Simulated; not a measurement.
Here is a calculation.

The input input.yaml:

```yaml
crystal:
  lattice:
    - [-2.0127148974, 2.0127148974, 5.4756243684]
    - [2.0127148974, -2.0127148974, 5.4756243684]
    - [2.0127148974, 2.0127148974, -5.4756243684]
  atoms:
    - { symbol: La, position: [0.0, 0.0, 0.0] }
    - { symbol: Ru, position: [0.25, 0.75, 0.5] }
    - { symbol: Ru, position: [0.75, 0.25, 0.5] }
    - { symbol: P, position: [0.35491024, 0.35491024, 0.0] }
    - { symbol: P, position: [0.64508976, 0.64508976, 0.0] }
hamiltonian:
  xc: r2scan
  pseudopotentials: { kind: paw }
  hubbard:
    sites:
      - { species: La, l: f, u_eff: 5.0 }
      - { species: Ru, l: d, u_eff: 5.0 }
kpoints:
  mp_grid: { grid: [9, 9, 9] }
scf:
  occupations: { method: fermi_dirac, width: 0.05 }
output:
  forces: true
  stress: true
  eigenvalues: true
relax:
  f_tol: 0.01
  max_steps: 40
  cell: { stress_tol: 0.05 }
```

Potentials or basis: built-in PAW.

The run is started by

```bash
$ dft run input.yaml --threads 2 --pin off --max-ram 5632MiB --backend cpu --events-out ev --progress --plain --runs-dir out
```

Q: Predict the band gap on the k mesh.

A: None (metal or under the smearing width).

Q: Predict the space group after relaxing (to 0.05 Å).

A: I4/mmm (No. 139).

Q: What does it give for the relaxed volume?

A: 17.84 Å³/atom.

Q: What does it give for the relaxed cell?

A: a = 6.168 Å, b = 6.168 Å, c = 6.168 Å, α = 141.77°, β = 141.77°, γ = 55.18°.

Step by step:
```tsv
step	energy change (eV)	largest force (eV/Å)	volume (Å³)
1	0.0000	0.4594	88.73
2	-0.0038	0.1933	90.29
3	-0.0144	0.0319	89.05
4	-0.0145	0.0018	89.22
5	-0.0147	0.0019	89.22
```

Caveat: the magnetic or orbital state may not be the lowest; the plane-wave basis is chosen anew once the cell has moved, so the energies of steps on either side of that aren't comparable; U without spin polarisation on a metal has little footing; the PAW data sets come from PBE, with cores solved anew for the run's functional, which leaves a small shift of forces and pressure; the U is typed as a test and isn't derived for this compound. The run has no spin-orbit coupling, so splittings on La are missing.

Timing: the r2SCAN+U cell relaxation behind this (5 atoms in its input) took 91 s of wall time on 2 threads of Arm Neoverse V1, with a peak memory of 0.98 GiB. The host was shared, so the time is rough. The program was a development build.
